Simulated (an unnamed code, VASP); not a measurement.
# Cross-check of Zn15O16 (V_Zn) between VASP and the unnamed code

Wanted: the spread between two codes on one cell, functional and k mesh. The structure shown is the start of the unnamed-code relaxation below; VASP solves that cell, so the two are compared at the walk's first step.

Calculated with the unnamed code; plane waves, with VASP 6.6.1 beside it; r2SCAN.

**1. The starting structure**

The cell holds 31 atoms: 15 Zn and 16 O. Its edges and angles: a = 6.470 Å, b = 6.470 Å, c = 10.424 Å, α = 90.0°, β = 90.0°, γ = 120.0°. It derives from ZnO (ZnO (P6_3mc)). Nearest the centre at fractional (0.667, 0.333, 0.500): O27 at 1.97 Å, O28 at 1.99 Å, O24 at 2.00 Å, O16 at 2.01 Å, Zn12 at 3.16 Å, Zn11 at 3.17 Å, Zn3 at 3.17 Å, Zn14 at 3.18 Å. The cell carries charge −2.

Coordinates:

```cif
data_structure
_symmetry_space_group_name_H-M 'P 1'
_symmetry_Int_Tables_number 1
_cell_length_a 6.4698
_cell_length_b 6.4698
_cell_length_c 10.4244
_cell_angle_alpha 90.000
_cell_angle_beta 90.000
_cell_angle_gamma 120.000
_cell_volume 377.89
loop_
_atom_site_label
_atom_site_type_symbol
_atom_site_fract_x
_atom_site_fract_y
_atom_site_fract_z
_atom_site_occupancy
Zn1 Zn 0.32934 0.16453 0.24592 1
Zn2 Zn 0.16837 0.32927 0.00380 1
Zn3 Zn 0.33555 0.16194 0.74730 1
Zn4 Zn 0.17131 0.33049 0.50276 1
Zn5 Zn 0.32972 0.66480 0.24582 1
Zn6 Zn 0.16293 0.82620 0.00309 1
Zn7 Zn 0.32592 0.66148 0.74770 1
Zn8 Zn 0.16889 0.83674 0.50463 1
Zn9 Zn 0.84101 0.16698 0.25129 1
Zn10 Zn 0.66065 0.33562 0.00154 1
Zn11 Zn 0.82933 0.16411 0.74594 1
Zn12 Zn 0.83151 0.66300 0.25458 1
Zn13 Zn 0.66283 0.83833 0.99961 1
Zn14 Zn 0.82991 0.65783 0.75046 1
Zn15 Zn 0.65797 0.82903 0.50128 1
O16 O 0.32522 0.15940 0.43990 1
O17 O 0.17487 0.33574 0.18838 1
O18 O 0.32458 0.16171 0.94080 1
O19 O 0.16373 0.33589 0.69372 1
O20 O 0.34074 0.67221 0.43752 1
O21 O 0.16968 0.82763 0.19053 1
O22 O 0.33684 0.66323 0.93693 1
O23 O 0.16858 0.82711 0.68850 1
O24 O 0.83365 0.16033 0.44254 1
O25 O 0.66229 0.33299 0.18592 1
O26 O 0.83965 0.17505 0.93897 1
O27 O 0.66483 0.32507 0.68883 1
O28 O 0.83489 0.67295 0.44321 1
O29 O 0.66738 0.84094 0.18833 1
O30 O 0.82978 0.67185 0.94077 1
O31 O 0.66023 0.82918 0.68668 1
```

**2. The unnamed code: relaxation, r2SCAN**

The unnamed code runs on its PAW soft_1 files.

The two programs are compared at the cell with which this relaxation starts, whose forces are those of its first step.

The input, input.yaml:

```yaml
crystal:
  lattice:
    - [3.23489549, 0.0, 0.0]
    - [-1.61744775, 2.80150168, 0.0]
    - [0.0, 0.0, 5.2122085]
  atoms:
    - { symbol: Zn, position: [0.66666667, 0.33333333, 0.50041752] }
    - { symbol: Zn, position: [0.33333333, 0.66666667, 0.00041752] }
    - { symbol: O, position: [0.66666667, 0.33333333, 0.87989248] }
    - { symbol: O, position: [0.33333333, 0.66666667, 0.37989248] }
  supercell: [2, 2, 2]
  defects: [{ vacancy: 21 }]
total_charge: -2
basis:
  ecutwfc: 500
  xc_grid: 2
hamiltonian:
  xc: r2scan
  pseudopotentials: { kind: paw, paw: { folder: soft_1 } }
kpoints:
  mp_grid: { grid: [1, 1, 1], shift: [0.25, 0.25, 0.25] }
scf:
  occupations: { method: fixed }
  max_iter: 60
output:
  forces: true
  charged_corrections: { epsilon: [5.3, 5.3, 5.34], static_epsilon: [10.07, 10.07, 10.93] }
relax:
  f_tol: 0.02
  max_steps: 80
  random_displacement: { amplitude: 0.05, seed: 9296 }
checkpoint:
  write: "../qm2.relax.run"
  compress: false
  write_wavefunctions: true
  write_every: 100000
```

Run with:

```sh
$ dft run input.yaml --threads 4 --pin off --max-ram 7536MiB --backend cpu --events-out ev --progress --plain --runs-dir out
```

Numbers of over 12 decimals in the logs are rounded to 6 here.

Output:

```text
Engine: dft, x86_64-unknown-linux-gnu
Pseudopotentials: kind: paw
Pseudopotential: Zn, paw, valence charge 12, recommended cutoff 500 eV (meta_gga), soft_1/Zn.paw
Pseudopotential: O, paw, valence charge 6, recommended cutoff 500 eV (meta_gga), soft_1/O.paw
Functional definition: r2SCAN
  parameter k0 = 0.174
  parameter k1 = 0.065
  parameter a1 = 4.9479
  exchange = r2scan_x(k0 = k0, k1 = k1, a1 = a1)
  correlation = r2scan_c
Crystal: 31 atoms, lattice volume = 377.888 Å³
Basis set: ecut = 500 eV, 9573 PW (Γ), exchange–correlation on 96×96×160 points (8 copies of the dense FFT grid, shifted against one another)
Bands: 170, of which v1, the nominal top of the filled ones, is band 139 counted from 1 (138 counted from 0)
Symmetry: 1 space group operations
k-points: 1
Non-local potential: Zn, projectors of the file, l = 0: 2, l = 1: 2, l = 2: 3, l = 3: 1
Non-local potential: O, projectors of the file, l = 0: 2, l = 1: 2, l = 2: 1
PAW form: soft (Blöchl's): semilocal exchange-correlation on the pseudo side does not see the compensation charge
PAW frozen core: Zn, regenerated for the run's functional (the file was generated under x = pbe(κ = 0.804, μ = 0.219515), c = pbe(β = 0.066725))
PAW frozen core: O, regenerated for the run's functional (the file was generated under x = pbe(κ = 0.804, μ = 0.219515), c = pbe(β = 0.066725))
PAW one-centre angular grid: Zn, 590 points (default); XC on 160 Gauss nodes
PAW one-centre angular grid: O, 302 points (default); XC on 160 Gauss nodes
Initial density: superposition of atomic densities (chi_scale 0.1, normalization cell, long waves kept (reshape's long-wave potential 0.59 eV rms))
Initial wavefunctions: pseudopotential atomic-orbital guess
Functional: x = r2scan, c = r2scan; τ floored in thin density (d = 2e-4 eV/Å³)
SCF iter   1: F=—  HF=-58977.229460 eV  |F-HF|=—  |Δ(HF+E_count)|=         —  Δρ=9.40e-2  dr2=1.71e1  dr2_τ=6.08e-1  ethr=3.10e-3  ⟨swp⟩=5.0  Hψ=631  notcnv=0  defer=29
preconditioner: auto → Resta (q_TF=auto, 2.592 Å⁻¹)  ε∞=5.8  [insulator: Δε(μ)=2.959 eV  Ē_g=14.482 eV  n_scr=110 (ndim 8)  ℏωp=31.8 eV  f_vac=0.018  ε∞_Penn≈5.8]
SCF iter   2: F=—  HF=-58974.791420 eV  |F-HF|=—  |Δ(HF+E_count)|=    2.44e0  Δρ=2.61e-2  dr2=2.15e0  dr2_τ=1.18e-1  ethr=3.10e-3  ⟨swp⟩=2.0  Hψ=313  notcnv=0  defer=27
SCF iter   3: F=—  HF=-58974.837513 eV  |F-HF|=—  |Δ(HF+E_count)|=   4.61e-2  Δρ=1.90e-2  dr2=1.05e0  dr2_τ=3.08e-2  ethr=7.73e-4  ⟨swp⟩=2.0  Hψ=282  notcnv=0  defer=29
SCF iter   4: F=—  HF=-58974.852810 eV  |F-HF|=—  |Δ(HF+E_count)|=   1.53e-2  Δρ=6.16e-3  dr2=8.23e-2  dr2_τ=3.82e-3  ethr=3.79e-4  ⟨swp⟩=3.0  Hψ=270  notcnv=0  defer=29
SCF iter   5: F=—  HF=-58974.886208 eV  |F-HF|=—  |Δ(HF+E_count)|=   3.34e-2  Δρ=3.72e-3  dr2=4.77e-2  dr2_τ=4.34e-3  ethr=2.96e-5  ⟨swp⟩=2.0  Hψ=327  notcnv=0  defer=29
SCF iter   6: F=—  HF=-58974.873478 eV  |F-HF|=—  |Δ(HF+E_count)|=   1.27e-2  Δρ=9.13e-4  dr2=2.55e-3  dr2_τ=3.43e-5  ethr=1.71e-5  ⟨swp⟩=2.0  Hψ=283  notcnv=0  defer=29
SCF iter   7: F=—  HF=-58974.875004 eV  |F-HF|=—  |Δ(HF+E_count)|=   1.53e-3  Δρ=5.23e-4  dr2=9.50e-4  dr2_τ=5.50e-5  ethr=9.18e-7  ⟨swp⟩=2.0  Hψ=284  notcnv=0  defer=29
SCF iter   8: F=—  HF=-58974.874863 eV  |F-HF|=—  |Δ(HF+E_count)|=   1.41e-4  Δρ=2.52e-4  dr2=2.35e-4  dr2_τ=1.37e-5  ethr=3.42e-7  ⟨swp⟩=2.0  Hψ=270  notcnv=0  defer=29
SCF iter   9: F=—  HF=-58974.874828 eV  |F-HF|=—  |Δ(HF+E_count)|=   3.54e-5  Δρ=8.14e-5  dr2=1.92e-5  dr2_τ=8.51e-7  ethr=8.47e-8  ⟨swp⟩=2.0  Hψ=278  notcnv=0  defer=29
SCF iter  10: F=—  HF=-58974.874837 eV  |F-HF|=—  |Δ(HF+E_count)|=   9.29e-6  Δρ=6.77e-5  dr2=1.08e-5  dr2_τ=6.84e-7  ethr=3.60e-9  ⟨swp⟩=5.0  Hψ=580  notcnv=0
SCF iter  11: F=-58974.874833 eV  HF=-58974.874833 eV  |F-HF|=3.54e-8  |Δ(HF+E_count)|=   3.89e-6  Δρ=1.41e-5  dr2=7.27e-7  dr2_τ=3.01e-8  ethr=3.60e-9  ⟨swp⟩=4.0  Hψ=539  notcnv=0
SCF 1 converged in 11 iterations: F = -58974.874833 eV  dr2 = 7.27e-7
  greatest PAW one-centre occupation: 0.988 electrons in one spin orbital (limit 2), on the Zn atom at site 4 (counted from 0), in its partial waves of l = 2
relax step   1: F+E_penalty+E_count = -58974.87483332 eV  Δ(F+E_penalty+E_count) = +0.000e0 eV  max|allowed force component| = 2.274e0 eV/Å  Δτ_max = 0.0000 Å  (11 SCF iters, dr2 threshold 1.00e-5 eV, accepted)
Initial density: handed on by an earlier stage of this run
Initial wavefunctions: those handed on with the density
iter 1 solved again at ethr=4.53e-5 eV; its pass at ethr=3.10e-3 eV (dr2=1.26e-1 eV) is discarded
SCF iter   1: F=—  HF=-58975.441739 eV  |F-HF|=—  |Δ(HF+E_count)|=         —  Δρ=8.04e-3  dr2=1.25e-1  dr2_τ=8.29e-1  ethr=4.53e-5  ⟨swp⟩=1.0  Hψ=623  notcnv=0  defer=27
preconditioner: auto → Resta (q_TF=auto, 2.592 Å⁻¹)  ε∞=6.5  [insulator: Δε(μ)=2.586 eV  Ē_g=13.592 eV  n_scr=110 (ndim 8)  ℏωp=31.8 eV  f_vac=0.049  ε∞_Penn≈6.5]
[...]
NSCF: frozen V_eff on 1 k-points
the band table was solved once a step of the walk had ended and its energy, with any forces and stress, was formed, with the checks that follow a solve (788 applications of the Hamiltonian). They found nothing against the state; the energy, forces and stress were not computed again (output.eigenvalues in the input reference)
[...]
SCF 7 converged in 2 iterations: F = -58976.035181 eV  dr2 = 2.37e-8
NSCF: frozen V_eff on 1 k-points
the band table was solved once a step of the walk had ended and its energy, with any forces and stress, was formed, with the checks that follow a solve (562 applications of the Hamiltonian). They found nothing against the state; the energy, forces and stress were not computed again (output.eigenvalues in the input reference)
SCF converged after 2 iterations
Free energy (F): -58976.035181 eV
Harris-Foulkes:  -58976.035181 eV  (|F-HF|=9.72e-9)
Internal energy: -58976.035181 eV  (E = F + TS)
E sigma→0 (E₀):  -58976.035181 eV
Fermi energy:    6.657565 eV
--- Per-component energies (eV) ---
  E_band       = 177.884857
  E_kinetic    = 4914.506626
  E_local      = -35071.228614  (includes V_loc(G=0)·N_el)
  E_nonlocal   = 13321.122161
  E_hartree    = 13308.086447
  E_xc         = -2189.440653
  E_vxc        = -2412.673650  (∫ρ·V_xc dr)
  E_paw        = -31424.085528  (= ΣΔE_a)
  E_vpaw       = -7333.606722  (= ΣTr[D̂ρ^β])
  E_aug_tail   = 0.005208  (compensation charges beyond the density's cutoff)
  E_vtau       = 143.582965  (kinetic-family band-sum trace: ∫τ·v_τ [+ j·A + Jᵃ·Aᵃ] dr)
  E_ewald      = -21831.750517
  E_core_change = -3.250311  (= ΣΔE_core)
  E_smearing   = -0.000000  (= −TS)
  E_closure    = -0.000000  (closes the sum)
  E_deformation_potential = -27.013974  (in the stress; not in F)
  Σ components = -58976.035181   (vs F -58976.035181, Δ=0.00e0)
--- Forces (eV/Å), atoms counted from 1 ---
  atom   1  Zn     0.01046650    -0.00517503    -0.00506129
  atom   2  Zn     0.00429835     0.01132122     0.01643685
  atom   3  O     -0.00418827    -0.00411288     0.00648712
  atom   4  O     -0.00923506     0.00556201    -0.01356227
  atom   5  Zn    -0.00585531     0.00386385     0.00386862
  atom   6  Zn     0.01030622    -0.00599793     0.00407526
  atom   7  O      0.00730780     0.00616509     0.00095994
  atom   8  O      0.00196732     0.00055769     0.00542573
  atom   9  Zn     0.00563880    -0.00462437     0.01827346
  atom  10  Zn     0.00835784    -0.00900121     0.01154976
  atom  11  O     -0.00466937     0.00064785    -0.01273809
  atom  12  O     -0.00347832     0.00117952    -0.00827088
  atom  13  Zn    -0.00804270     0.00361836    -0.00785777
  atom  14  Zn    -0.00101378     0.01118662    -0.00747874
  atom  15  O      0.00022052    -0.00231218    -0.00059202
  atom  16  O      0.00308572     0.00142533     0.00942011
  atom  17  Zn     0.00255633     0.00377911     0.00330789
  atom  18  Zn     0.00658376     0.00091000    -0.00718196
  atom  19  O     -0.00536777    -0.00451114    -0.00410280
  atom  20  O     -0.00638211     0.00445972    -0.01184982
  atom  21  Zn    -0.00401865     0.00016219     0.00592246
  atom  22  O     -0.01201828     0.00398009    -0.01064711
  atom  23  O      0.01106563    -0.00301738     0.00486592
  atom  24  Zn     0.00599242    -0.00056299     0.00980563
  atom  25  Zn    -0.00103531    -0.00731428     0.01336444
  atom  26  O     -0.00127784    -0.00625936    -0.01156897
  atom  27  O     -0.00573736    -0.00303589    -0.01127497
  atom  28  Zn    -0.00668727     0.00030666    -0.00721610
  atom  29  Zn     0.00227267     0.00672015    -0.00112214
  atom  30  O     -0.00139112    -0.00803431     0.00241459
  atom  31  O     -0.00072318    -0.00052325     0.00836528
  max |Σ_I F_I| component: 4.02e-3 eV/Å
--- Charged-cell corrections in eV (Makov–Payne, q = -2.000 e, ε = [10.070, 10.070, 10.930]) ---
  F (periodic)     = -58976.035181  (uncorrected; the corrections below are reported, never added to it)
  E_corr1          = +0.994190  (monopole, q²α_M/2ε̄L, of the cell on which ε is isotropic)
  F Makov-Payne    = -58975.040990  (F + E_corr1; no measured alignment; for a localised charge, not one spread in a band: unchecked)
  no potential alignment in this run, which stands beside a crystal: run the host's input off dft write-host-input, and read the two finished runs by dft place-levels (neither reads a slab, a wire or a sheet, whose cell leaves a vacuum)
--- Band table (eV) ---
  k-point 0: bands = [... 135 lower, 5.8673, 5.9780, 6.3351, 6.6576, 9.8193, 10.7937, 11.1790, 11.3343, ... 27 higher]
--- Relaxed structure (6 steps of the walk, 6 accepted, 0 SCFs on fresh bases) ---
  F+E_penalty+E_count = -58976.03518061 eV   max|allowed force component| = 1.814e-2 eV/Å
  atoms:
    - { symbol: Zn, position: [0.342534, 0.167312, 0.259068] }
    - { symbol: Zn, position: [0.163193, 0.332123, 0.00068501] }
    - { symbol: O, position: [0.319465, 0.161200, 0.439583] }
    - { symbol: O, position: [0.167953, 0.331577, 0.189042] }
    - { symbol: Zn, position: [0.336476, 0.165132, 0.741409] }
    - { symbol: Zn, position: [0.160137, 0.328016, 0.494409] }
    - { symbol: O, position: [0.326218, 0.164043, 0.939653] }
    - { symbol: O, position: [0.167255, 0.332372, 0.690869] }
    - { symbol: Zn, position: [0.334136, 0.663573, 0.252276] }
    - { symbol: Zn, position: [0.162882, 0.834860, 0.000905383] }
    - { symbol: O, position: [0.331134, 0.666530, 0.441124] }
    - { symbol: O, position: [0.167384, 0.830484, 0.189167] }
    - { symbol: Zn, position: [0.334216, 0.663461, 0.747397] }
    - { symbol: Zn, position: [0.161032, 0.835594, 0.495991] }
    - { symbol: O, position: [0.331203, 0.666349, 0.939797] }
    - { symbol: O, position: [0.166972, 0.830188, 0.692300] }
    - { symbol: Zn, position: [0.831836, 0.165698, 0.257479] }
    - { symbol: Zn, position: [0.663627, 0.333508, -0.00908588] }
    - { symbol: O, position: [0.835056, 0.162613, 0.439070] }
    - { symbol: O, position: [0.667272, 0.330214, 0.182543] }
    - { symbol: Zn, position: [0.833024, 0.164795, 0.742037] }
    - { symbol: O, position: [0.833839, 0.163821, 0.940000] }
    - { symbol: O, position: [0.667120, 0.330607, 0.716202] }
    - { symbol: Zn, position: [0.830352, 0.655068, 0.258774] }
    - { symbol: Zn, position: [0.665201, 0.834401, 0.00070834] }
    - { symbol: O, position: [0.835931, 0.677925, 0.439429] }
    - { symbol: O, position: [0.666154, 0.829900, 0.189014] }
    - { symbol: Zn, position: [0.832270, 0.661155, 0.742009] }
    - { symbol: Zn, position: [0.669435, 0.837294, 0.494533] }
    - { symbol: O, position: [0.833431, 0.671249, 0.939931] }
    - { symbol: O, position: [0.665433, 0.830536, 0.690929] }
```

Run time: 28 s. Hardware: 4 threads of AMD EPYC 7B13 (Zen 3), shared host; peak memory 0.95 GiB.

In the SCF lines HF is the Harris–Foulkes energy and dr2 the Hartree energy of the density residual, in eV; the loop may stop once dr2 is under the threshold and the program's other checks hold. Hψ counts applications of the Hamiltonian.

**3. VASP: single point, r2SCAN, start cell, pair 1**

The same cell, functional and mesh now go to VASP, with its own data sets.

Lines of VASP's logs that name or quote its potential files are left out.

The input, INCAR:

```
SYSTEM = Zn15O16
PREC = Accurate
ENCUT = 580
EDIFF = 1E-06
NELM = 120
ISMEAR = 0
SIGMA = 0.01
LREAL = Auto
ALGO = Normal
METAGGA = R2SCAN
LASPH = .TRUE.
NELECT = 278
NBANDS = 164
LORBIT = 11
LWAVE = .FALSE.
LCHARG = .FALSE.
ISIF = 2
ISYM = 0
GGA_COMPAT = .FALSE.
EFERMI = MIDGAP
LMIXTAU = .TRUE.
```

The input, POSCAR:

```
Zn15O16
1.0
    6.4697909873      0.0000000000      0.0000000000
   -3.2348954936      5.6030033522      0.0000000000
    0.0000000000      0.0000000000     10.4244170012
Zn O
15 16
Direct
    0.3293409053      0.1645335443      0.2459200356
    0.1683656943      0.3292671598      0.0037954161
    0.3355513096      0.1619377935      0.7473006883
    0.1713090316      0.3304918601      0.5027608738
    0.3297237775      0.6647970322      0.2458223803
    0.1629269096      0.8261967215      0.0030863117
    0.3259245719      0.6614754208      0.7476993677
    0.1688946923      0.8367374969      0.5046304268
    0.8410133452      0.1669799108      0.2512928061
    0.6606524351      0.3356189318      0.0015375440
    0.8293287871      0.1641057380      0.7459364873
    0.8315076782      0.6629960338      0.2545806638
    0.6628335358      0.8383286079      0.9996095705
    0.8299138359      0.6578302329      0.7504610569
    0.6579674660      0.8290277032      0.5012776254
    0.3252175186      0.1593962994      0.4399018189
    0.1748706304      0.3357429724      0.1883783045
    0.3245766952      0.1617129141      0.9407982239
    0.1637299854      0.3358914642      0.6937237832
    0.3407354233      0.6722084145      0.4375230768
    0.1696778643      0.8276255980      0.1905327655
    0.3368400367      0.6632296585      0.9369335474
    0.1685806100      0.8271087324      0.6885035393
    0.8336502863      0.1603313337      0.4425411991
    0.6622924315      0.3329883783      0.1859249299
    0.8396479122      0.1750509394      0.9389654116
    0.6648256017      0.3250685187      0.6888285454
    0.8348872388      0.6729478394      0.4432079031
    0.6673797152      0.8409413138      0.1883326425
    0.8297781504      0.6718536048      0.9407650326
    0.6602291804      0.8291772658      0.6866759071
```

The input, KPOINTS:

```
Points of the shifted mesh
1
Reciprocal
 0.2500000000  0.2500000000  0.2500000000 1
```

Potentials, in the order of the species: Zn and O (PBE family, release 64).

Run with:

```sh
$ mpirun -np 4 vasp_std
```

Output:

```text
[banner, memory and clock lines left out]
running    4 mpi-ranks, on    1 nodes
[...]
|                                                                             |
|               ----> ADVICE to this user running VASP <----                  |
|                                                                             |
|     You enforced a specific xc type in the INCAR file but a different       |
|     [... a line on the potential file left out ...]
|     I HOPE YOU KNOW WHAT YOU ARE DOING!                                     |
|                                                                             |

 LDA part: xc-table for (None), standard interpolation
 POSCAR, INCAR and KPOINTS ok, starting setup
[...]
entering main loop
       N       E                     dE             d eps       ncg     rms          rms(c)
DAV:   1     0.400682314176E+04    0.40068E+04   -0.13418E+05   328   0.269E+03
DAV:   2     0.653998385710E+03   -0.33528E+04   -0.32110E+04   328   0.726E+02
DAV:   3    -0.248481655347E+03   -0.90248E+03   -0.86517E+03   348   0.297E+02
DAV:   4    -0.356882416212E+03   -0.10840E+03   -0.10712E+03   368   0.109E+02
DAV:   5    -0.359497706552E+03   -0.26153E+01   -0.26033E+01   368   0.177E+01BRMIX: very serious problems
 the old and the new charge density differ
 old charge density:   276.00000 new  278.00000
    0.412E+01
DAV:   6    -0.303606829987E+03    0.55891E+02   -0.59803E+01   528   0.777E+01    0.254E+01
DAV:   7    -0.276483537687E+03    0.27123E+02   -0.35490E+01   352   0.206E+01    0.169E+01
DAV:   8    -0.301167236365E+03   -0.24684E+02   -0.20470E+01   424   0.571E+01    0.847E+00
DAV:   9    -0.272977548478E+03    0.28190E+02   -0.76351E+00   408   0.359E+01    0.374E+00
[...]
DAV:  32    -0.274728136862E+03    0.24694E-05   -0.31672E-07   176   0.403E-03    0.514E-03
DAV:  33    -0.274728131839E+03    0.50239E-05   -0.18812E-07   176   0.565E-03    0.226E-03
DAV:  34    -0.274728131495E+03    0.34388E-06   -0.11659E-07   176   0.172E-03
   1 F= -.27472813E+03 E0= -.27472813E+03  d E =0.000000E+00
```

Hardware: 4 MPI ranks of AMD EPYC 9R14 (Zen 4), shared host.

OUTCAR, selected parts (step 3):

```text
  Total       13.5297925      9.6206498     13.7688290     -3.7516219      0.5658929      0.7928128
  in kB       57.3639185     40.7898474     58.3773909    -15.9062111      2.3992854      3.3613856
  external PRESSURE =      52.1770523 kB  Pullay stress =       0.0000000 kB

 POSITION                                       TOTAL-FORCE (eV/Angst)
 -----------------------------------------------------------------------------------
      1.59852      0.92188      2.56357         0.643202     -0.185587      2.300820
      0.02415      1.84489      0.03957        -0.424594      0.227084     -0.601027
      1.64710      0.90734      7.79017         0.378045      0.502190     -0.825483
      0.03923      1.85175      5.24099        -0.387920     -0.397153     -1.045321
     -0.01730      3.72486      2.56256         0.695812      0.082665      1.368005
     -1.61856      4.62918      0.03217        -0.005851      0.053833     -0.334914
     -0.03114      3.70625      7.79433         0.609902      0.183724     -0.292649
     -1.61405      4.68824      5.26048        -0.536696     -0.056603     -1.551620
      4.90102      0.93559      2.61958        -0.535221      0.228465      1.969341
      3.18859      1.88047      0.01603         0.225461     -0.066095     -0.518038
      4.83472      0.91949      7.77595        -0.397661      0.021310     -0.750802
      3.23496      3.71477      2.65385        -0.167092     -0.058766      1.683089
      1.57649      4.69716     10.42035         0.166583      0.343238      0.058373
      3.24136      3.68583      7.82312        -0.180401     -0.631508     -1.270858
[...]
-----------------------------------------------------------------------------------
    total drift:                               -0.039176     -0.063352     -0.129200

  FREE ENERGIE OF THE ION-ELECTRON SYSTEM (eV)
  ---------------------------------------------------
  free  energy   TOTEN  =      -274.7281314947 eV

  energy  without entropy=     -274.7281314947  energy(sigma->0) =     -274.72813149

[... 3 further parts left out ...]
[key lines of the parts left out:]
E-fermi :   2.7420
```

The run ends at a pressure of 5.22 GPa, with forces up to 2.4 eV/Å.

(Continued in part 2 of 2.)

[Lines on the potential files, build, host, timing and source positions are cut from VASP's logs without a mark.]

[Logs are printed without paths, hosts, clocks, repeated set-up lines and the standing remarks that a program may print on its own settings, such as how far it seeks lower states.]

[Hosts, paths, dates, database ids (printed as entryN), source tags and the programs' standing remarks are cut or masked in the printed files.]

[VASP runs that did not converge can be left out without a line of their own.]
